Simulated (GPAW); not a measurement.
# SiC (Moissanite 3C) (F-43m) in GPAW: a series of runs

Runs on SiC (Moissanite 3C). Level: PBEsol. Tasks: relaxation of cell and atoms.

Program: GPAW 26.7.0. These are calculated values, not measurements. Logs are shortened: lines on timing, memory, paths and dates and some standing lists are left out, and cuts for length are marked. The log counts tension as positive stress, the text compression.

## Step 1: The structure

The structure is cubic, space group F-43m (No. 216). The conventional cell has a = 4.358 Å, b = 4.358 Å, c = 4.358 Å, α = 90.00°, β = 90.00°, γ = 90.00°. Si (site symmetry -43m) is surrounded by 4 C at 1.89 Å. C (site symmetry -43m) is surrounded by 4 Si at 1.89 Å.

## Step 2: Relaxation of cell and atoms, PBEsol, target pressure 10 GPa, at which the enthalpy is minimised

File run.py:

```python
from ase import Atoms
from ase.filters import FrechetCellFilter
from ase.io import write
from ase.optimize import BFGS
from ase.units import GPa
from gpaw import GPAW, PW, setup_paths

setup_paths.insert(0, '.')

atoms = Atoms(['Si', 'C'],
              cell=[[0.0, 2.179, 2.179],
                    [2.179, 0.0, 2.179],
                    [2.179, 2.179, 0.0]],
              scaled_positions=[[0.0, 0.0, 0.0],
                                [0.75, 0.75, 0.75]],
              pbc=True)

calc = GPAW(mode=PW(800),
            xc='PBEsol',
            kpts={'size': (10, 10, 10), 'gamma': True},
            occupations={'name': 'fermi-dirac', 'width': 0.05},
            nbands=11,
            convergence={'density': 1e-05, 'forces': 0.0001},
            maxiter=150,
            txt='gpaw.txt')
atoms.calc = calc
opt = BFGS(FrechetCellFilter(atoms, scalar_pressure=10 * GPa), trajectory='relax.traj', logfile='-')
done = opt.run(fmax=0.02, steps=60)
calc.write('gs.gpw')
write('result.traj', atoms)
print('Converged:', done)
print('Cell:', atoms.cell.cellpar().round(4))
print('Volume:', round(atoms.get_volume(), 4))
print(atoms.get_scaled_positions().round(5))
```

Potentials or basis: PAW data sets generated in the run's folder for this functional, pw.

Command:

```sh
$ gpaw-setup -f PBEsol C Si
$ OMP_NUM_THREADS=1 python run.py
```

gpaw.txt:

```text
__  _  _
 | _ |_)|_||  |
 |__||  | ||/\| - 26.7.0

Input parameters:
  mode=PW(ecut=800.0),
  convergence={'density': 1e-05, 'forces': 0.0001},
  kpts=MonkhorstPack(size=(10, 10, 10), gamma=True),
  maxiter=150,
  nbands=11,
  occupations=Occupations(name='fermi-dirac', width=0.05),
  xc=XC(name='PBEsol')

Diagonalizing LCAO Hamiltonian
Converting LCAO to pw mode

                 C

       Si

Atoms  # Å, Bohr magnetons
|   | symbol |        x |        y |        z |    initial magnetic moments |
|---|--------|----------|----------|----------|-----------------------------|
| 0 |     Si | 0.000000 | 0.000000 | 0.000000 | ( 0.0000,  0.0000,  0.0000) |
| 1 |      C | 3.268500 | 3.268500 | 3.268500 | ( 0.0000,  0.0000,  0.0000) |

Unit cell  # Å
| periodic |        x |        y |        z |  lengths |    angles |
|----------|----------|----------|----------|----------|-----------|
|      yes | 0.000000 | 2.179000 | 2.179000 | 3.081571 | 60.000000 |
|      yes | 2.179000 | 0.000000 | 2.179000 | 3.081571 | 60.000000 |
|      yes | 2.179000 | 2.179000 | 0.000000 | 3.081571 | 60.000000 |

Number of symmetries: 24
Symmetry operations  # r_c * U_cc + t_c -> r_c
|    | kind |            matrix            |
|----|------|------------------------------|
|  0 |  E   |  1, 0, 0,  0, 1, 0,  0, 0, 1 |
|  1 |  σ   |  1, 0, 0,  0, 0, 1,  0, 1, 0 |
|  2 |  σ   |  1, 0,-1,  0, 1,-1,  0, 0,-1 |
|  3 |  C3  |  1, 0,-1,  0, 0,-1,  0, 1,-1 |
|  4 |  C3  |  1,-1, 0,  0,-1, 1,  0,-1, 0 |
|  5 |  σ   |  1,-1, 0,  0,-1, 0,  0,-1, 1 |
|  6 |  σ   |  0, 1, 0,  1, 0, 0,  0, 0, 1 |
|  7 |  C3  |  0, 1, 0,  0, 0, 1,  1, 0, 0 |
|  8 |  C2  |  0, 1,-1,  1, 0,-1,  0, 0,-1 |
|  9 |  S4  |  0, 1,-1,  0, 0,-1,  1, 0,-1 |
| 10 |  C3  |  0, 0, 1,  1, 0, 0,  0, 1, 0 |
| 11 |  σ   |  0, 0, 1,  0, 1, 0,  1, 0, 0 |
| 12 |  S4  |  0, 0,-1,  1, 0,-1,  0, 1,-1 |
| 13 |  C3  |  0, 0,-1,  0, 1,-1,  1, 0,-1 |
[... 143 lines left out ...]
SCF iterations
|iter     | |      energy | eigst |  dens |force |
|---------|-|-------------|-------|-------|------|
|iter:   1| |  -17.484550 | -0.14 |       |      |
|iter:   2| |  -17.116809 | -2.42 | -0.57 |      |
|iter:   3| |  -15.862363 | -0.91 | -0.62 |      |
|iter:   4| |  -15.861268 | -2.95 | -1.33 |      |
|iter:   5| |  -15.862873c| -3.57 | -1.71 |      |
|iter:   6| |  -15.862932c| -5.50 | -2.69 |      |
|iter:   7| |  -15.862936c| -6.76 | -3.34 |      |
|iter:   8| |  -15.862936c| -7.98c| -4.20 |      |
|iter:   9| |  -15.862936c| -8.90c| -5.34c|      |
|iter:  10| |  -15.862936c| -9.89c| -5.94c|-15.89c|

Converged in 10 steps
Energy contributions relative to reference atoms: (reference = -8894.658675)

Energy contributions:
  Kinetic:          16.512766
  Coulomb:         -14.008503
  Zero:             -0.013869
  External:          0.000000
  Xc:              -18.353330
  Entropy:          -0.000000
  Spinorbit:         0.000000
  ----------------------------
  Free energy:     -15.862936
  Extrapolated:    -15.862936
[... 26 lines left out ...]
Stress tensor  # eV/Ang^3
|         x |         y |         z |
|-----------|-----------|-----------|
| -0.006191 |  0.000000 |  0.000000 |
|  0.000000 | -0.006191 | -0.000000 |
|  0.000000 | -0.000000 | -0.006191 |

Forces  # eV/Ang
|        x |       y |       z |
|----------|---------|---------|
| -0.00000 | 0.00000 | 0.00000 |  # Si   0
|  0.00000 | 0.00000 | 0.00000 |  # C    1

Interpolating wave functions to new cell

                 C

       Si

Atoms  # Å, Bohr magnetons
|   | symbol |         x |        y |        z |    initial magnetic moments |
|---|--------|-----------|----------|----------|-----------------------------|
| 0 |     Si | -0.000000 | 0.000000 | 0.000000 | ( 0.0000,  0.0000,  0.0000) |
| 1 |      C |  3.254948 | 3.254948 | 3.254948 | ( 0.0000,  0.0000,  0.0000) |

Unit cell  # Å
| periodic |         x |        y |         z |  lengths |    angles |
|----------|-----------|----------|-----------|----------|-----------|
|      yes | -0.000000 | 2.169965 |  2.169965 | 3.068794 | 60.000000 |
|      yes |  2.169965 | 0.000000 |  2.169965 | 3.068794 | 60.000000 |
|      yes |  2.169965 | 2.169965 | -0.000000 | 3.068794 | 60.000000 |

Number of symmetries: 24
Symmetry operations  # r_c * U_cc + t_c -> r_c
|    | kind |            matrix            |
|----|------|------------------------------|
|  0 |  E   |  1, 0, 0,  0, 1, 0,  0, 0, 1 |
|  1 |  σ   |  1, 0, 0,  0, 0, 1,  0, 1, 0 |
|  2 |  σ   |  1, 0,-1,  0, 1,-1,  0, 0,-1 |
|  3 |  C3  |  1, 0,-1,  0, 0,-1,  0, 1,-1 |
|  4 |  C3  |  1,-1, 0,  0,-1, 1,  0,-1, 0 |
|  5 |  σ   |  1,-1, 0,  0,-1, 0,  0,-1, 1 |
|  6 |  σ   |  0, 1, 0,  1, 0, 0,  0, 0, 1 |
|  7 |  C3  |  0, 1, 0,  0, 0, 1,  1, 0, 0 |
|  8 |  C2  |  0, 1,-1,  1, 0,-1,  0, 0,-1 |
|  9 |  S4  |  0, 1,-1,  0, 0,-1,  1, 0,-1 |
| 10 |  C3  |  0, 0, 1,  1, 0, 0,  0, 1, 0 |
| 11 |  σ   |  0, 0, 1,  0, 1, 0,  1, 0, 0 |
| 12 |  S4  |  0, 0,-1,  1, 0,-1,  0, 1,-1 |
| 13 |  C3  |  0, 0,-1,  0, 1,-1,  1, 0,-1 |
[... 143 lines left out ...]
SCF iterations
|iter     | |      energy | eigst |  dens |force |
|---------|-|-------------|-------|-------|------|
|iter:   1| |  -15.859608 | -1.99 |       |      |
|iter:   2| |  -15.859445 | -5.67 | -2.23 |      |
|iter:   3| |  -15.858701c| -3.88 | -2.26 |      |
|iter:   4| |  -15.858676c| -5.61 | -2.89 |      |
|iter:   5| |  -15.858675c| -6.26 | -3.36 |      |
|iter:   6| |  -15.858675c| -7.50c| -4.06 |      |
|iter:   7| |  -15.858675c| -8.86c| -5.17c|      |
|iter:   8| |  -15.858675c| -9.63c| -5.68c|-15.87c|

Converged in 8 steps
Energy contributions relative to reference atoms: (reference = -8894.658675)

Energy contributions:
  Kinetic:          17.827382
  Coulomb:         -15.023125
  Zero:             -0.015067
  External:          0.000000
  Xc:              -18.647865
  Entropy:          -0.000000
  Spinorbit:         0.000000
  ----------------------------
  Free energy:     -15.858675
  Extrapolated:    -15.858675
[... 26 lines left out ...]
Stress tensor  # eV/Ang^3
|         x |         y |         z |
|-----------|-----------|-----------|
| -0.024205 |  0.000000 |  0.000000 |
|  0.000000 | -0.024205 |  0.000000 |
|  0.000000 |  0.000000 | -0.024205 |

Forces  # eV/Ang
|        x |        y |        z |
|----------|----------|----------|
| -0.00000 | -0.00000 | -0.00000 |  # Si   0
|  0.00000 |  0.00000 |  0.00000 |  # C    1

Interpolating wave functions to new cell

                 C

       Si

Atoms  # Å, Bohr magnetons
|   | symbol |         x |         y |         z |    initial magnetic moments |
|---|--------|-----------|-----------|-----------|-----------------------------|
| 0 |     Si | -0.000000 | -0.000000 | -0.000000 | ( 0.0000,  0.0000,  0.0000) |
| 1 |      C |  3.227460 |  3.227460 |  3.227460 | ( 0.0000,  0.0000,  0.0000) |

Unit cell  # Å
| periodic |         x |         y |         z |  lengths |    angles |
|----------|-----------|-----------|-----------|----------|-----------|
|      yes | -0.000000 |  2.151640 |  2.151640 | 3.042878 | 60.000000 |
|      yes |  2.151640 | -0.000000 |  2.151640 | 3.042878 | 60.000000 |
|      yes |  2.151640 |  2.151640 | -0.000000 | 3.042878 | 60.000000 |

Number of symmetries: 24
Symmetry operations  # r_c * U_cc + t_c -> r_c
|    | kind |            matrix            |
|----|------|------------------------------|
|  0 |  E   |  1, 0, 0,  0, 1, 0,  0, 0, 1 |
|  1 |  σ   |  1, 0, 0,  0, 0, 1,  0, 1, 0 |
|  2 |  σ   |  1, 0,-1,  0, 1,-1,  0, 0,-1 |
|  3 |  C3  |  1, 0,-1,  0, 0,-1,  0, 1,-1 |
|  4 |  C3  |  1,-1, 0,  0,-1, 1,  0,-1, 0 |
|  5 |  σ   |  1,-1, 0,  0,-1, 0,  0,-1, 1 |
|  6 |  σ   |  0, 1, 0,  1, 0, 0,  0, 0, 1 |
|  7 |  C3  |  0, 1, 0,  0, 0, 1,  1, 0, 0 |
|  8 |  C2  |  0, 1,-1,  1, 0,-1,  0, 0,-1 |
|  9 |  S4  |  0, 1,-1,  0, 0,-1,  1, 0,-1 |
| 10 |  C3  |  0, 0, 1,  1, 0, 0,  0, 1, 0 |
| 11 |  σ   |  0, 0, 1,  0, 1, 0,  1, 0, 0 |
| 12 |  S4  |  0, 0,-1,  1, 0,-1,  0, 1,-1 |
| 13 |  C3  |  0, 0,-1,  0, 1,-1,  1, 0,-1 |
[... 143 lines left out ...]
SCF iterations
|iter     | |      energy | eigst |  dens |force |
|---------|-|-------------|-------|-------|------|
|iter:   1| |  -15.839375 | -1.38 |       |      |
|iter:   2| |  -15.838700 | -5.07 | -1.92 |      |
|iter:   3| |  -15.835622c| -3.26 | -1.96 |      |
|iter:   4| |  -15.835521c| -4.99 | -2.58 |      |
|iter:   5| |  -15.835515c| -5.67 | -3.06 |      |
|iter:   6| |  -15.835516c| -6.90 | -3.76 |      |
|iter:   7| |  -15.835516c| -8.25c| -4.85 |      |
|iter:   8| |  -15.835516c| -8.99c| -5.38c|      |
|iter:   9| |  -15.835516c|-10.15c| -6.47c|-16.16c|

Converged in 9 steps
Energy contributions relative to reference atoms: (reference = -8894.658675)

Energy contributions:
  Kinetic:          20.592655
  Coulomb:         -17.152983
  Zero:             -0.017595
  External:          0.000000
  Xc:              -19.257593
  Entropy:          -0.000000
  Spinorbit:         0.000000
  ----------------------------
  Free energy:     -15.835516
  Extrapolated:    -15.835516
[... 26 lines left out ...]
Stress tensor  # eV/Ang^3
|         x |         y |         z |
|-----------|-----------|-----------|
| -0.063742 |  0.000000 | -0.000000 |
|  0.000000 | -0.063742 | -0.000000 |
| -0.000000 | -0.000000 | -0.063742 |

Forces  # eV/Ang
|        x |        y |       z |
|----------|----------|---------|
|  0.00000 | -0.00000 | 0.00000 |  # Si   0
| -0.00000 |  0.00000 | 0.00000 |  # C    1

# Writing to gs.gpw (mode='')
```

Wall time 23 s (1 thread of Intel Xeon 6975P-C (Granite Rapids), shared host); peak memory 0.18 GiB.

What came out:

```
Free energy                                            : -15.8355 eV
Relaxed volume                                         : 9.96 Å³/atom
Relaxed cell                                           : a = 3.043 Å, b = 3.043 Å, c = 3.043 Å, α = 60.00°, β = 60.00°, γ = 60.00°
Space group after relaxing (to 0.05 Å)                 : F-43m (No. 216)
Energy change on relaxing (the enthalpy is what falls) : +13.7 meV/atom
Ionic steps                                            : 3
Pressure after relaxing                                : 10.2 GPa
Band gap on the k mesh                                 : 1.20 eV, indirect (least direct gap 4.49 eV)
```

Step by step:
| step | energy change (eV) | largest force (eV/Å) | pressure (GPa) | volume (Å³) |
| --- | --- | --- | --- | --- |
| 1 | 0.0000 | 0.0000 | 0.99 | 20.69 |
| 2 | 0.0043 | 0.0000 | 3.88 | 20.44 |
| 3 | 0.0274 | 0.0000 | 10.21 | 19.92 |

Final structure:
```
Si C
1.0
     0.00000    2.15164    2.15164
     2.15164    0.00000    2.15164
     2.15164    2.15164    0.00000
Si C
1 1
Direct
  0.00000 0.00000 0.00000
  0.75000 0.75000 0.75000
```

Levels at points of the mesh, in eV from the valence-band top:
| k point | band 1 | band 2 | band 3 | band 4 | band 5 | band 6 | band 7 |
| --- | --- | --- | --- | --- | --- | --- | --- |
| (0.00, 0.00, 0.00) | -15.73 | 0.00 | 0.00 | 0.00 | 6.67 | 7.50 | 7.50 |
| (0.50, 0.50, 0.00) | -10.49 | -7.96 | -3.29 | -3.29 | 1.20 | 4.32 | 14.40 |
| (0.50, 0.50, 0.50) | -11.98 | -8.82 | -1.07 | -1.07 | 5.72 | 7.29 | 7.29 |

Caveat: the real-space grid changes only in steps as the cell moves. A k mesh can miss the band edges.

## Step 3: Relaxation of cell and atoms, PBEsol, target pressure 20 GPa, at which the enthalpy is minimised

run.py, as its differences from that of step 2:

```diff
@@ -26,3 +26,3 @@
 atoms.calc = calc
-opt = BFGS(FrechetCellFilter(atoms, scalar_pressure=10 * GPa), trajectory='relax.traj', logfile='-')
+opt = BFGS(FrechetCellFilter(atoms, scalar_pressure=20 * GPa), trajectory='relax.traj', logfile='-')
 done = opt.run(fmax=0.02, steps=60)
```

Potentials or basis: PAW data sets generated in the run's folder for this functional, pw.

Command:

```sh
$ gpaw-setup -f PBEsol C Si
$ OMP_NUM_THREADS=1 python run.py
```

It took 26 s on 1 thread of Intel Xeon 6975P-C (Granite Rapids), shared host; peak memory 0.2 GiB.

Results (log left out):

| Quantity | Value |
| --- | --- |
| Free energy | -15.7704 eV |
| Relaxed volume | 9.62 Å³/atom |
| Relaxed cell | a = 3.008 Å, b = 3.008 Å, c = 3.008 Å, α = 60.00°, β = 60.00°, γ = 60.00° |
| Space group after relaxing (to 0.05 Å) | F-43m (No. 216) |
| Energy change on relaxing (the enthalpy is what falls) | +46.3 meV/atom |
| Ionic steps | 4 |
| Pressure after relaxing | 20.0 GPa |
| Band gap on the k mesh | 1.17 eV, indirect (least direct gap 4.52 eV) |

Step by step:
| step | energy change (eV) | largest force (eV/Å) | pressure (GPa) | volume (Å³) |
| --- | --- | --- | --- | --- |
| 1 | 0.0000 | 0.0000 | 0.99 | 20.69 |
| 2 | 0.0144 | 0.0000 | 7.25 | 20.15 |
| 3 | 0.0999 | 0.0000 | 20.85 | 19.18 |
| 4 | 0.0925 | 0.0000 | 19.97 | 19.24 |

Final structure:
```
Si C
1.0
     0.00000    2.12667    2.12667
     2.12667    0.00000    2.12667
     2.12667    2.12667    0.00000
Si C
1 1
Direct
  0.00000 0.00000 0.00000
  0.75000 0.75000 0.75000
```

Levels at points of the mesh, in eV from the valence-band top:
```csv
k point,band 1,band 2,band 3,band 4,band 5,band 6,band 7
"(0.00, 0.00, 0.00)",-16.02,0.00,0.00,0.00,7.09,7.76,7.76
"(0.50, 0.50, 0.00)",-10.60,-8.08,-3.36,-3.36,1.17,4.45,14.82
"(0.50, 0.50, 0.50)",-12.13,-9.02,-1.07,-1.07,6.05,7.43,7.43
```

Caveat: the real-space grid changes only in steps as the cell moves. A k mesh can miss the band edges.

## Step 4: Relaxation of cell and atoms, PBEsol, target pressure 30 GPa, at which the enthalpy is minimised

run.py, as its differences from that of step 3:

```diff
@@ -26,3 +26,3 @@
 atoms.calc = calc
-opt = BFGS(FrechetCellFilter(atoms, scalar_pressure=20 * GPa), trajectory='relax.traj', logfile='-')
+opt = BFGS(FrechetCellFilter(atoms, scalar_pressure=30 * GPa), trajectory='relax.traj', logfile='-')
 done = opt.run(fmax=0.02, steps=60)
```

Command:

```sh
$ gpaw-setup -f PBEsol C Si
$ OMP_NUM_THREADS=1 python run.py
```

Run time: 21 s. Hardware: 1 thread of Intel Xeon 6975P-C (Granite Rapids), shared host; peak memory 0.2 GiB.

The run converged. Its results:

```
Free energy                                            : -15.6765 eV
Relaxed volume                                         : 9.32 Å³/atom
Relaxed cell                                           : a = 2.976 Å, b = 2.976 Å, c = 2.976 Å, α = 60.00°, β = 60.00°, γ = 60.00°
Space group after relaxing (to 0.05 Å)                 : F-43m (No. 216)
Energy change on relaxing (the enthalpy is what falls) : +93.2 meV/atom
Ionic steps                                            : 4
Pressure after relaxing                                : 29.9 GPa
Band gap on the k mesh                                 : 1.13 eV, indirect (least direct gap 4.55 eV)
```

The path:
| step | energy change (eV) | largest force (eV/Å) | pressure (GPa) | volume (Å³) |
| --- | --- | --- | --- | --- |
| 1 | 0.0000 | 0.0000 | 0.99 | 20.69 |
| 2 | 0.0304 | 0.0000 | 10.80 | 19.88 |
| 3 | 0.2067 | 0.0000 | 31.79 | 18.53 |
| 4 | 0.1865 | 0.0000 | 29.91 | 18.64 |

Final structure:
```
Si C
1.0
     0.00000    2.10431    2.10431
     2.10431    0.00000    2.10431
     2.10431    2.10431    0.00000
Si C
1 1
Direct
  0.00000 0.00000 0.00000
  0.75000 0.75000 0.75000
```

Levels at points of the mesh, in eV from the valence-band top:
| k point | band 2 | band 3 | band 4 | band 5 | band 6 | band 7 |
| --- | --- | --- | --- | --- | --- | --- |
| (0.00, 0.00, 0.00) | 0.00 | 0.00 | 0.00 | 7.47 | 8.00 | 8.00 |
| (0.50, 0.50, 0.00) | -8.19 | -3.42 | -3.42 | 1.13 | 4.57 | 15.20 |
| (0.50, 0.50, 0.50) | -9.21 | -1.08 | -1.08 | 6.35 | 7.57 | 7.57 |

Caveat: the real-space grid changes only in steps as the cell moves.

## Step 5: The runs side by side

| cell | target pressure | gap on the mesh (eV) | pressure (GPa) |
| --- | --- | --- | --- |
| relaxed to 10 GPa | 10 GPa | 1.20 | 10.2 |
| relaxed to 20 GPa | 20 GPa | 1.17 | 20.0 |
| relaxed to 30 GPa | 30 GPa | 1.13 | 29.9 |

Alike in all rows: task relaxation of cell and atoms; level PBEsol; potentials or basis PAW data sets generated in the run's folder for this functional, pw; no spin polarisation; k mesh 10 × 10 × 10; cutoff (eV) 800; smearing fermi-dirac 0.05 eV.

Caveats: the real-space grid changes only in steps as the cell moves.

Absolute energies hang on the potentials; compare differences alone.
